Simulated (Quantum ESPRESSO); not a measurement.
# TaS2 (P-3m1) in Quantum ESPRESSO: further runs, part 2 of 3

Quantum ESPRESSO 7.5. Earlier steps stand in the parts before.

### 3 Phonons, PBEsol

File pw.in:

```
&CONTROL
  calculation = 'scf'
  prefix = 'pwscf'
  outdir = './tmp'
  pseudo_dir = './pseudo'
  tprnfor = .true.
  tstress = .true.
  disk_io = 'low'
/
&SYSTEM
  ibrav = 0
  nat = 3
  ntyp = 2
  ecutwfc = 58
  nbnd = 19
  occupations = 'smearing'
  smearing = 'mv'
  degauss = 0.00999582
/
&ELECTRONS
  conv_thr = 6d-10
  electron_maxstep = 120
  mixing_beta = 0.5
/
ATOMIC_SPECIES
Ta   180.9479 Ta.upf
S     32.0600 S.upf
CELL_PARAMETERS angstrom
   3.3500000000    0.0000000000    0.0000000000
  -1.6750000000    2.9011851027    0.0000000000
   0.0000000000    0.0000000000    5.8600000000
ATOMIC_POSITIONS crystal
Ta     0.0000000000    0.0000000000    0.0000000000
S      0.6666666667    0.3333333333    0.7500000000
S      0.3333333333    0.6666666667    0.2500000000
K_POINTS automatic
9 9 5 0 0 0
```

File relax.in:

```
&CONTROL
  calculation = 'relax'
  prefix = 'pwscf'
  outdir = './tmp'
  pseudo_dir = './pseudo'
  tprnfor = .true.
  tstress = .true.
  disk_io = 'low'
  nstep = 40
  forc_conv_thr = 0.0001
  etot_conv_thr = 1d-06
/
&SYSTEM
  ibrav = 0
  nat = 3
  ntyp = 2
  ecutwfc = 58
  nbnd = 19
  occupations = 'smearing'
  smearing = 'mv'
  degauss = 0.00999582
/
&ELECTRONS
  conv_thr = 6d-10
  electron_maxstep = 120
  mixing_beta = 0.5
/
&IONS
  ion_dynamics = 'bfgs'
/
ATOMIC_SPECIES
Ta   180.9479 Ta.upf
S     32.0600 S.upf
CELL_PARAMETERS angstrom
   3.3500000000    0.0000000000    0.0000000000
  -1.6750000000    2.9011851027    0.0000000000
   0.0000000000    0.0000000000    5.8600000000
ATOMIC_POSITIONS crystal
Ta     0.0000000000    0.0000000000    0.0000000000
S      0.6666666667    0.3333333333    0.7500000000
S      0.3333333333    0.6666666667    0.2500000000
K_POINTS automatic
9 9 5 0 0 0
```

File scf2.in:

```
&CONTROL
  calculation = 'scf'
  prefix = 'pwscf'
  outdir = './tmp'
  pseudo_dir = './pseudo'
  tprnfor = .true.
  tstress = .true.
  disk_io = 'low'
/
&SYSTEM
  ibrav = 0
  nat = 3
  ntyp = 2
  ecutwfc = 58
  nbnd = 19
  occupations = 'smearing'
  smearing = 'mv'
  degauss = 0.00999582
/
&ELECTRONS
  conv_thr = 1d-13
  electron_maxstep = 120
  mixing_beta = 0.5
  startingpot = 'file'
  startingwfc = 'file'
/
ATOMIC_SPECIES
Ta   180.9479 Ta.upf
S     32.0600 S.upf
CELL_PARAMETERS angstrom
   3.3500000000    0.0000000000    0.0000000000
  -1.6750000000    2.9011851027    0.0000000000
   0.0000000000    0.0000000000    5.8600000000
ATOMIC_POSITIONS crystal
Ta     0.0000000000    0.0000000000    0.0000000000
S      0.6666666667    0.3333333333    0.7399097916
S      0.3333333333    0.6666666667    0.2600902084
K_POINTS automatic
9 9 5 0 0 0
```

File ph.in:

```
phonons of TaS2
&INPUTPH
  prefix = 'pwscf'
  outdir = './tmp'
  tr2_ph = 1d-16
  fildyn = 'dyn'
  niter_ph = 60
  alpha_mix(1) = 0.4
/
0.0000000000 0.0000000000 0.0000000000
```

File dynmat.in:

```
&INPUT
  fildyn = 'dyn'
  asr = 'crystal'
  filout = 'dynmat.disp'
  fileig = 'dynmat.eig'
/
```

Potentials or basis: PseudoDojo 0.4.1 SR PBEsol standard.

Launch:

```
$ OMP_NUM_THREADS=1 pw.x -in pw.in > pw.out
$ OMP_NUM_THREADS=1 pw.x -in relax.in > relax.out
$ OMP_NUM_THREADS=1 pw.x -in scf2.in > scf2.out
$ OMP_NUM_THREADS=1 ph.x -in ph.in > ph.out
$ OMP_NUM_THREADS=1 dynmat.x -in dynmat.in > dynmat.out
```

pw.out:

```text
This program is part of the open-source Quantum ESPRESSO suite
     for quantum simulation of materials; please cite
[... 9 lines left out ...]
     --------------------
     sticks:   dense  smooth     PW     G-vecs:    dense   smooth      PW
     Sum         649     649    199                22937    22937    3755

     Using Slab Decomposition

     bravais-lattice index     =            0
     lattice parameter (alat)  =       6.3306  a.u.
     unit-cell volume          =     384.3390 (a.u.)^3
     number of atoms/cell      =            3
     number of atomic types    =            2
     number of electrons       =        25.00
     number of Kohn-Sham states=           19
     kinetic-energy cutoff     =      58.0000  Ry
     charge density cutoff     =     232.0000  Ry
     scf convergence threshold =      6.0E-10
     mixing beta               =       0.5000
     number of iterations used =            8  plain     mixing
     Exchange-correlation= PBESOL
                           (   1   4  10   8   0   0   0)

     celldm(1)=   6.330583  celldm(2)=   0.000000  celldm(3)=   0.000000
     celldm(4)=   0.000000  celldm(5)=   0.000000  celldm(6)=   0.000000

     crystal axes: (cart. coord. in units of alat)
               a(1) = (   1.000000   0.000000   0.000000 )
               a(2) = (  -0.500000   0.866025   0.000000 )
               a(3) = (   0.000000   0.000000   1.749254 )

     reciprocal axes: (cart. coord. in units 2 pi/alat)
               b(1) = (  1.000000  0.577350 -0.000000 )
               b(2) = (  0.000000  1.154701  0.000000 )
               b(3) = (  0.000000 -0.000000  0.571672 )

     PseudoPot. # 1 for Ta read from file:
     Ta.upf
     Pseudo is Norm-conserving + core correction, Zval = 13.0
     Generated using ONCVPSP code by D. R. Hamann
     Using radial grid of 1432 points,  8 beta functions with:
                l(1) =   0
                l(2) =   0
                l(3) =   1
                l(4) =   1
                l(5) =   2
                l(6) =   2
                l(7) =   3
                l(8) =   3

     PseudoPot. # 2 for S  read from file:
     S.upf
     Pseudo is Norm-conserving + core correction, Zval =  6.0
     Generated using ONCVPSP code by D. R. Hamann
     Using radial grid of 1146 points,  6 beta functions with:
                l(1) =   0
                l(2) =   0
                l(3) =   1
                l(4) =   1
                l(5) =   2
                l(6) =   2

     atomic species   valence    mass     pseudopotential
     Ta               13.00   180.94790     Ta( 1.00)
     S                 6.00    32.06000     S ( 1.00)

     12 Sym. Ops., with inversion, found

   Cartesian axes

     site n.     atom                  positions (alat units)
         1        Ta     tau(   1) = (   0.0000000   0.0000000   0.0000000  )
         2        S      tau(   2) = (   0.5000000   0.2886751   1.3119403  )
         3        S      tau(   3) = (  -0.0000000   0.5773503   0.4373134  )

     number of k points=    50  Marzari-Vanderbilt smearing, width (Ry)=  0.0100
                       cart. coord. in units 2pi/alat
        k(    1) = (   0.0000000   0.0000000   0.0000000), wk =   0.0049383
        k(    2) = (   0.0000000   0.0000000   0.1143345), wk =   0.0098765
        k(    3) = (   0.0000000   0.0000000   0.2286689), wk =   0.0098765
        k(    4) = (   0.0000000   0.1283001   0.0000000), wk =   0.0296296
        k(    5) = (   0.0000000   0.1283001   0.1143345), wk =   0.0296296
        k(    6) = (   0.0000000   0.1283001   0.2286689), wk =   0.0296296
[... 42 lines left out ...]
        k(   49) = (  -0.2222222   0.5132002  -0.1143345), wk =   0.0592593
        k(   50) = (  -0.2222222   0.5132002  -0.2286689), wk =   0.0592593

     Dense  grid:    22937 G-vectors     FFT dimensions: (  32,  32,  54)

     Initial potential from superposition of free atoms

     starting charge      24.9991, renormalised to      25.0000
     Starting wfcs are   18 randomized atomic wfcs +    1 random wfcs

     Self-consistent Calculation

     iteration #  1     ecut=    58.00 Ry     beta= 0.50
     Davidson diagonalization with overlap
     ethr =  1.00E-02,  avg # of iterations =  5.0

     Threshold (ethr) on eigenvalues was too large:
     Diagonalizing with lowered threshold

     Davidson diagonalization with overlap
     ethr =  4.44E-04,  avg # of iterations =  2.1

     total energy              =    -174.44218184 Ry
     estimated scf accuracy    <       0.11852398 Ry

     iteration #  2     ecut=    58.00 Ry     beta= 0.50
     Davidson diagonalization with overlap
     ethr =  4.74E-04,  avg # of iterations =  2.0

     total energy              =    -174.45411066 Ry
     estimated scf accuracy    <       0.04496881 Ry

     iteration #  3     ecut=    58.00 Ry     beta= 0.50
     Davidson diagonalization with overlap
     ethr =  1.80E-04,  avg # of iterations =  2.7

     total energy              =    -174.46505829 Ry
     estimated scf accuracy    <       0.02228048 Ry

     iteration #  4     ecut=    58.00 Ry     beta= 0.50
     Davidson diagonalization with overlap
     ethr =  8.91E-05,  avg # of iterations =  1.3

     total energy              =    -174.46788060 Ry
     estimated scf accuracy    <       0.00058353 Ry

     iteration #  5     ecut=    58.00 Ry     beta= 0.50
     Davidson diagonalization with overlap
     c_bands:  1 eigenvalues not converged
     ethr =  2.33E-06,  avg # of iterations =  6.2

     total energy              =    -174.46794776 Ry
     estimated scf accuracy    <       0.00010408 Ry

     iteration #  6     ecut=    58.00 Ry     beta= 0.50
     Davidson diagonalization with overlap
     ethr =  4.16E-07,  avg # of iterations =  1.9

     total energy              =    -174.46796704 Ry
     estimated scf accuracy    <       0.00000111 Ry

     iteration #  7     ecut=    58.00 Ry     beta= 0.50
     Davidson diagonalization with overlap
     ethr =  4.45E-09,  avg # of iterations =  3.8

     total energy              =    -174.46796765 Ry
     estimated scf accuracy    <       0.00000010 Ry

     iteration #  8     ecut=    58.00 Ry     beta= 0.50
     Davidson diagonalization with overlap
     ethr =  3.89E-10,  avg # of iterations =  2.6

     total energy              =    -174.46796768 Ry
     estimated scf accuracy    <          5.2E-09 Ry

     iteration #  9     ecut=    58.00 Ry     beta= 0.50
     Davidson diagonalization with overlap
     ethr =  2.07E-11,  avg # of iterations =  3.0

     total energy              =    -174.46796768 Ry
     estimated scf accuracy    <          1.1E-09 Ry

     iteration # 10     ecut=    58.00 Ry     beta= 0.50
     Davidson diagonalization with overlap
     ethr =  4.34E-12,  avg # of iterations =  2.0

     End of self-consistent calculation

          k = 0.0000 0.0000 0.0000 (  2901 PWs)   bands (ev):

   -58.1899 -24.6737 -24.6336 -24.6336  -4.6034  -2.4973   3.5225   6.2739
     6.2739   9.2169   9.7662   9.7662  10.5436  10.5436  10.7838  14.6280
    14.6280  15.6273  15.9660

          k = 0.0000 0.0000 0.1143 (  2889 PWs)   bands (ev):

   -58.1899 -24.6737 -24.6336 -24.6336  -4.5243  -2.6624   3.8699   6.2836
     6.2836   8.3642   9.7171   9.7171  10.5335  10.5335  11.2969  14.7684
    14.7684  15.6325  16.4933

          k = 0.0000 0.0000 0.2287 (  2865 PWs)   bands (ev):

   -58.1899 -24.6738 -24.6336 -24.6336  -4.3666  -2.9488   4.6120   6.2996
     6.2996   7.1852   9.6405   9.6405  10.5167  10.5167  11.7169  15.0098
    15.0098  15.8442  17.3582

          k = 0.0000 0.1283 0.0000 (  2877 PWs)   bands (ev):

   -58.1883 -24.6705 -24.6664 -24.6420  -4.4096  -2.5072   3.7535   5.9755
     6.3761   8.4763   9.0929   9.3327  10.5417  11.2547  11.2589  14.2316
    14.6050  16.5944  16.7826

          k = 0.0000 0.1283 0.1143 (  2888 PWs)   bands (ev):

   -58.1883 -24.6705 -24.6665 -24.6420  -4.3331  -2.6538   4.0537   5.9561
     6.3674   8.3297   8.7296   9.1176  10.6033  11.2556  11.7417  14.3843
    14.5287  16.4469  17.3253
[... 249 lines left out ...]
   -58.1777 -24.8969 -24.7167 -24.6180  -2.8218  -2.5259   4.2194   5.4173
     6.1604   6.3890   7.3345   7.5535  10.5625  12.1926  13.2698  14.7073
    16.3345  16.8271  17.5551

          k =-0.1111 0.4491-0.2287 (  2862 PWs)   bands (ev):

   -58.1777 -24.8969 -24.7166 -24.6181  -2.8760  -2.4546   4.1203   5.0966
     6.3067   6.5641   7.5277   7.7736  10.3346  12.2188  13.2501  14.5420
    16.0421  16.7350  16.9872

          k =-0.2222 0.5132-0.1143 (  2862 PWs)   bands (ev):

   -58.1757 -24.8914 -24.7779 -24.6092  -2.5837  -2.3623   4.2504   5.1401
     5.8987   6.5365   6.7217   7.4380  11.3252  12.1635  13.0423  14.4266
    15.9123  16.6931  18.2064

          k =-0.2222 0.5132-0.2287 (  2869 PWs)   bands (ev):

   -58.1757 -24.8914 -24.7779 -24.6092  -2.6372  -2.3038   4.2413   5.0156
     5.9873   6.4768   6.9163   7.5194  11.0177  12.0191  13.0043  14.5112
    16.4621  16.9225  17.8386

     the Fermi energy is    10.5249 ev

!    total energy              =    -174.46796768 Ry
     estimated scf accuracy    <          2.3E-11 Ry
     smearing contrib. (-TS)   =      -0.00015463 Ry
     internal energy E=F+TS    =    -174.46781306 Ry

     The total energy is F=E-TS. E is the sum of the following terms:
     one-electron contribution =     -62.02924468 Ry
     hartree contribution      =      40.37644760 Ry
     xc contribution           =     -42.11062976 Ry
     ewald contribution        =    -110.70438622 Ry

     convergence has been achieved in  10 iterations

     Forces acting on atoms (cartesian axes, Ry/au):

     atom    1 type  1   force =     0.00000000   -0.00000000    0.00000000
     atom    2 type  2   force =     0.00000000    0.00000000   -0.03810240
     atom    3 type  2   force =     0.00000000    0.00000000    0.03810240

     Total force =     0.053885     Total SCF correction =     0.000008

     Computing stress (Cartesian axis) and pressure

          total   stress  (Ry/bohr**3)                   (kbar)     P=       42.68
   0.00016525   0.00000000   0.00000000           24.31        0.00        0.00
   0.00000000   0.00016525   0.00000000            0.00       24.31        0.00
   0.00000000   0.00000000   0.00053997            0.00        0.00       79.43

=------------------------------------------------------------------------------=
   JOB DONE.
=------------------------------------------------------------------------------=
```

Hardware: 1 thread of Arm Neoverse V1, shared host.

Results:

```yaml
Free_energy: -2373.8149 eV
Pressure_after_relaxing: -1.1 GPa
Band_gap_on_the_k_mesh: none (metal or under the smearing width)
Highest_phonon_frequency_at_Γ: 368 cm⁻¹
```

Step by step:
```
step  energy change (eV)  largest force (eV/Å)  pressure (GPa)
   1              0.0000                0.9797            4.27
   2             -0.0326                0.6385            2.39
   3             -0.0528                0.2714            0.39
   4             -0.0573                0.0064           -1.04
   5             -0.0573                0.0001           -1.08
```

Final structure:
```xyz
3
Lattice="3.3500 0.0000 0.0000 -1.6750 2.9012 0.0000 0.0000 0.0000 5.8600" Properties=species:S:1:pos:R:3 pbc="T T T"
Ta    0.0000    0.0000    0.0000
S     1.6750    0.9671    4.3359
S     0.0000    1.9341    1.5241
```

Phonon frequencies in cm⁻¹ (negative: imaginary):
```csv
q point,frequencies
"(0.000, 0.000, 0.000)",-3 -3 -3 218 218 264 264 365 368
```

Optical modes at Γ, degenerate ones joined:
| cm⁻¹ | components | symmetry | active in |
| --- | --- | --- | --- |
| 218 | 2 | Eu | IR |
| 264 | 2 | Eg | Raman |
| 365 | 1 | A2u | IR |
| 368 | 1 | A1g | Raman |

Caveat: the mesh is thin for the phonons of a metal; this functional lacks dispersion, which binds the layers, so the pressure and a relaxed spacing across them are unreliable. The run has no spin-orbit coupling, so splittings on Ta are missing.

(Part 2 of 3 ends here.)
